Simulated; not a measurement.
# TlBiSe2 (R-3m): a series of runs

Aim: see how the results for TlBiSe2 move with the level of theory and the settings. Levels: LDA, PBE. Tasks: elastic constants, band structure.

Program: an electronic-structure code. These are calculated values, not measurements. Logs are shortened: lines on timing, memory, paths and dates and some standing lists are left out, and cuts for length are marked.

## 1. Starting point

Symmetry: R-3m, No. 166, trigonal system. Conventional cell: a = 4.282 Å, b = 4.282 Å, c = 22.755 Å, α = 90.00°, β = 90.00°, γ = 120.00°. Bi (site symmetry -3m) is surrounded by 6 Se at 2.97 Å. Tl (site symmetry -3m) is surrounded by 6 Se at 3.28 Å. Around Se (site symmetry 3m) lie 3 Bi at 2.97 Å and 3 Tl at 3.28 Å.

The cell comes from a database or a generator and needn't be the stable form of this composition.

## 2. Elastic constants, LDA

Input file input.yaml:

```yaml
crystal:
  lattice:
    - [2.1411642013, 1.236201728, 7.58498069]
    - [-2.1411642013, 1.236201728, 7.58498069]
    - [0.0, -2.472403456, 7.58498069]
  atoms:
    - { symbol: Bi, position: [0.0, 0.0, 0.0] }
    - { symbol: Tl, position: [0.5, 0.5, 0.5] }
    - { symbol: Se, position: [0.26119637, 0.26119637, 0.26119637] }
    - { symbol: Se, position: [0.73880363, 0.73880363, 0.73880363] }
hamiltonian:
  xc: lda
  pseudopotentials: { kind: paw }
kpoints:
  mp_grid: { grid: [5, 5, 5] }
scf:
  occupations: { method: fermi_dirac, width: 0.05 }
output:
  forces: true
  stress: true
elastic:
  mode: relaxed_ion
  stencil: two_point
```

Potentials or basis: built-in PAW.

The run is started by

```console
$ dft run input.yaml --threads 2 --pin off --max-ram 5632MiB --backend cpu --events-out ev --progress --plain --runs-dir out
```

What it wrote:

```text
Warning: RAYON_NUM_THREADS=2 ignored (pool sized by the plan → 2); use --threads N
Engine: dft, x86_64-unknown-linux-gnu
Pseudopotentials: kind: paw
Pseudopotential: Bi, paw, valence charge 15, recommended cutoff 420 eV (normal), Bi.paw
Pseudopotential: Tl, paw, valence charge 13, recommended cutoff 420 eV (normal), Tl.paw
Pseudopotential: Se, paw, valence charge 16, recommended cutoff 420 eV (normal), Se.paw
Functional definition: SPW92
  exchange = slater_x
  correlation = pw_c
Crystal: 4 atoms, lattice volume = 120.461 Å³
Basis set: ecut = 420 eV, 2347 PW (Γ)
Bands: 36, of which v1, the nominal top of the filled ones, is band 30 counted from 1 (29 counted from 0)
Symmetry: 12 space group operations
Space group: R-3m (ITA 166), of the structure as read, at distance tolerance 4.9e-5 Å
k-points: 19 of 125
Non-local potential: Bi, projectors of the file, l = 0: 2, l = 1: 2, l = 2: 2, l = 3: 2
Non-local potential: Tl, projectors of the file, l = 0: 2, l = 1: 2, l = 2: 2, l = 3: 1
Non-local potential: Se, projectors of the file, l = 0: 2, l = 1: 2, l = 2: 3, l = 3: 1
PAW form: soft (Blöchl's): semilocal exchange-correlation on the pseudo side does not see the compensation charge
PAW frozen core: Bi, regenerated for the run's functional, and the local potential with it (the file was generated under x = pbe(κ = 0.804, μ = 0.2195149727645171), c = pbe(β = 0.06672455060314922))
PAW frozen core: Tl, regenerated for the run's functional, and the local potential with it (the file was generated under x = pbe(κ = 0.804, μ = 0.2195149727645171), c = pbe(β = 0.06672455060314922))
PAW frozen core: Se, regenerated for the run's functional, and the local potential with it (the file was generated under x = pbe(κ = 0.804, μ = 0.2195149727645171), c = pbe(β = 0.06672455060314922))
PAW one-centre angular grid: Bi, 590 points (default); XC on 64 Gauss nodes
PAW one-centre angular grid: Tl, 590 points (default); XC on 64 Gauss nodes
PAW one-centre angular grid: Se, 590 points (default); XC on 64 Gauss nodes
Initial density: superposition of atomic densities (neutral atoms: chi_scale 0, normalization atom), corrected by the library's trained network
Initial wavefunctions: pseudopotential atomic-orbital guess
Functional: x = slater, c = lda
[... 403 lines left out ...]
        0.000000       0.000000      -3.606621
  P = ⅓ Tr σ = -3.2689 GPa (-32.689 kbar)
--- Band table (eV; the first three rows and the last of 19) ---
  k-point 0: bands = ["-39.4629", "-39.4629", "-39.4628", "-39.4628", "-39.4617", "-39.4616", "-39.4598", "-39.4598", "-39.4598", "-39.4598", "-15.0673", "-15.0673", "-15.0583", "-15.0510", "-15.0510", "-6.0482", "-4.5750", "-2.8976", "-2.8976", "-2.8613", "-2.8301", "-2.8301", "-1.5614", "2.2428", "5.9128", "5.9817", "5.9817", "6.6277", "6.6277", "7.8839", "7.9778", "9.4766", "9.4766", "12.8177", "13.3521", "13.3521"]
  k-point 1: bands = ["-39.4629", "-39.4629", "-39.4628", "-39.4628", "-39.4617", "-39.4616", "-39.4598", "-39.4598", "-39.4598", "-39.4598", "-15.0717", "-15.0623", "-15.0554", "-15.0528", "-15.0503", "-5.7384", "-4.4962", "-2.8949", "-2.8708", "-2.8406", "-2.8331", "-2.8169", "-1.7613", "2.0534", "4.5724", "5.4369", "5.7864", "6.5111", "6.6762", "7.0001", "9.4403", "10.0067", "10.1427", "11.9767", "12.3769", "12.7545"]
  k-point 2: bands = ["-39.4629", "-39.4629", "-39.4628", "-39.4628", "-39.4616", "-39.4616", "-39.4598", "-39.4598", "-39.4597", "-39.4597", "-15.0804", "-15.0586", "-15.0586", "-15.0462", "-15.0448", "-4.9686", "-4.4313", "-2.9062", "-2.8543", "-2.8291", "-2.8102", "-2.7885", "-2.4362", "2.2007", "3.5267", "4.8520", "5.4590", "5.9487", "6.0677", "6.2485", "9.9746", "10.4057", "10.8273", "11.7557", "12.3565", "12.7940"]
  k-point 18: bands = ["-39.4629", "-39.4629", "-39.4628", "-39.4628", "-39.4616", "-39.4616", "-39.4598", "-39.4598", "-39.4598", "-39.4598", "-15.0717", "-15.0623", "-15.0554", "-15.0528", "-15.0503", "-5.6947", "-4.5799", "-2.9266", "-2.8707", "-2.8502", "-2.8407", "-2.8330", "-1.5999", "2.0424", "4.6267", "5.3391", "5.3481", "6.7105", "6.7943", "7.5387", "8.8697", "9.9112", "9.9715", "11.8723", "12.5887", "12.9240"]
--- Elastic constants: 3 strain directions × 2 members + reference (group order 12) ---
  dense FFT box of the reference and of every strained cell: 54×54×54
  strains applied: 11, 33, 23; error gains: componentwise 1.00 (the most a stress slope's error grows in a printed constant), spectral 1.41 (1 for all six strains in a standard setting)
  reference relaxed by the batch: 5 steps; max|allowed force component| 5.42e-2 eV/Å at the deck's positions, 1.05e-8 at the last accepted step, 1.07e-8 by the solve of record
  largest displacement 9.5e-3 Å; the constants are those of the deck's cell at these positions:
  atoms:
    - { symbol: Bi, position: [3.811751026744777e-20, 3.811751026744772e-20, 3.8117510267447746e-20] }
    - { symbol: Tl, position: [0.49999999999999994, 0.49999999999999994, 0.49999999999999994] }
    - { symbol: Se, position: [0.2607775007494079, 0.2607775007494079, 0.2607775007494079] }
    - { symbol: Se, position: [0.7392224992505921, 0.7392224992505921, 0.7392224992505921] }
  C = ∂σ_k/∂η_j (tension-positive GPa; Voigt order 11 22 33 23 13 12):
        64.264     15.716     18.819      9.665      0.000     -0.000
        15.716     64.264     18.819     -9.665     -0.000      0.000
        18.311     18.311     42.816      0.000      0.000     -0.000
         9.667     -9.667     -0.000     22.160      0.000     -0.000
         0.000     -0.000      0.000     -0.000     22.160      9.667
         0.000     -0.000      0.000      0.000      9.665     24.274
  reference stress σ⁰ (GPa):      3.100      3.100      3.607     -0.000     -0.000     -0.000
  C* (energy form; C + prestress term) asymmetry max|C*_kj − C*_jk| = 1.351e-3 GPa — a small one proves nothing (zero by symmetry where the batch's group is 432, −43m or m−3m); a large one is finite-difference/SCF noise where every solve meets its electron count
  moduli (Voigt/Reuss/Hill, GPa): K = 30.78/29.94/30.36   G = 21.62/18.09/19.85   E = 48.90   ν = 0.232
  mechanically stable: yes (min eigenvalue of sym C = 13.49 GPa)
  strain η (Voigt 11):  stress-route row diagonal C_11 = 64.26 GPa, energy-path curvature d²(F+E_count+ΔE)/dδ²/Ω₀ = 64.25 GPa
         δ    σ_11 (GPa)             F (eV)   n_scf  n_hpsi   n_pw
    -2.000e-3       2.9708      -34000.4997266       2   12774   2360   relax 5 steps, max|allowed force component| 1.25e-6 eV/Å
     2.000e-3       3.2279      -34000.4904051       2   12791   2372   relax 3 steps, max|allowed force component| 1.86e-7 eV/Å
  strain η (Voigt 33):  stress-route row diagonal C_33 = 42.82 GPa, energy-path curvature d²(F+E_count+ΔE)/dδ²/Ω₀ = 42.58 GPa
         δ    σ_33 (GPa)             F (eV)   n_scf  n_hpsi   n_pw
    -2.000e-3       3.5206      -34000.5005239       2    6220   2360   relax 2 steps, max|allowed force component| 4.11e-5 eV/Å
     2.000e-3       3.6919      -34000.4896776       2    6242   2367   relax 3 steps, max|allowed force component| 5.78e-8 eV/Å
  strain η (Voigt 23):  stress-route row diagonal C_44 = 22.16 GPa, energy-path curvature d²(F+E_count+ΔE)/dδ²/Ω₀ = 20.36 GPa
         δ    σ_23 (GPa)             F (eV)   n_scf  n_hpsi   n_pw
    -2.000e-3      -0.0441      -34000.4951317       2   12790   2363   relax 3 steps, max|allowed force component| 3.87e-6 eV/Å
     2.000e-3       0.0446      -34000.4951299       2   12786   2363   relax 3 steps, max|allowed force component| 3.62e-7 eV/Å
```

elastic.tsv:

```text
# convention: tension-positive GPa; Voigt order 11 22 33 23 13 12; engineering shear strains; stresses and constants hold the Pulay correction, whose part of sigma0, of c and of each member's stress the lines and columns named pulay_correction_..._gpa give (of c_energy it is that of c and, on the columns of strains 1 to 3, that of sigma0; of a layer's constants it is that of c in the plane, times a tenth of its plane spacing in ang); where a line pulay_correction_withheld stands none holds it
[... 16 lines left out ...]
6	1.7155143919e-16	-5.7183813064e-17	3.9724932775e-31	5.0780340066e-17	9.6652902447e0	2.4273539479e1	9.4236563774e-18	-2.1931159588e-16	-1.6212778281e-16	5.0780340066e-17	9.6652902447e0	2.4273539479e1	-1.0694315392e-20	3.5647717972e-21	5.5954307415e-37	1.0079831921e-20	1.8384268521e-3	-2.2112329669e-3
```

elastic_members.tsv:

```text
# convention: tension-positive GPa; Voigt order 11 22 33 23 13 12; engineering shear strains; stresses and constants hold the Pulay correction, whose part of sigma0, of c and of each member's stress the lines and columns named pulay_correction_..._gpa give (of c_energy it is that of c and, on the columns of strains 1 to 3, that of sigma0; of a layer's constants it is that of c in the plane, times a tenth of its plane spacing in ang); where a line pulay_correction_withheld stands none holds it
[... 13 lines left out ...]
3	2.0000000000e-3	3.1192619305e0	3.0803541056e0	3.6062379035e0	4.4556279488e-2	-7.5009284718e-17	1.3622184796e-16	-3.4000495130e4	-3.4000494644e4	2	12786	2363	3	3.6205443605e-7	0.0000000000e0	-2.6843402530e-2	-2.6849370984e-2	-2.6528599139e-2	4.3475596516e-6	8.4818524770e-21	8.4818524770e-21	-3.7456890635e-6	0.0000000000e0
```

Wall time 3.8 min (2 threads of AMD EPYC (Zen 3), shared host); peak memory 0.58 GiB.

What came out:

```
Free energy            : -34000.4952 eV
Pressure               : -3.3 GPa
Band gap on the k mesh : 0.09 eV, direct
Voigt bulk modulus     : 31 GPa
```

Stress tensor (GPa, compression positive):
```
-3.10  0.00  0.00
 0.00 -3.10  0.00
 0.00  0.00 -3.61
```

Elastic tensor in Voigt notation (GPa, in the Cartesian axes of the cell as first typed):
```
 64  16  19  10   0   0
 16  64  19 -10   0   0
 18  18  43   0   0   0
 10 -10   0  22   0   0
  0   0   0   0  22  10
  0   0   0   0  10  24
```

Caveat: the cell is more than 3 GPa from zero pressure, which shifts response properties; odd divisions of the mesh miss points on the zone boundary, where band edges often lie, so the gap on the mesh can be too wide; spin-orbit coupling is left out, which as a rule narrows the gap of such compounds by several tenths of an eV; the PAW data sets come from PBE, with cores solved anew for the run's functional, which leaves a small shift of forces and pressure.

(Part 1 of 2 ends here.)
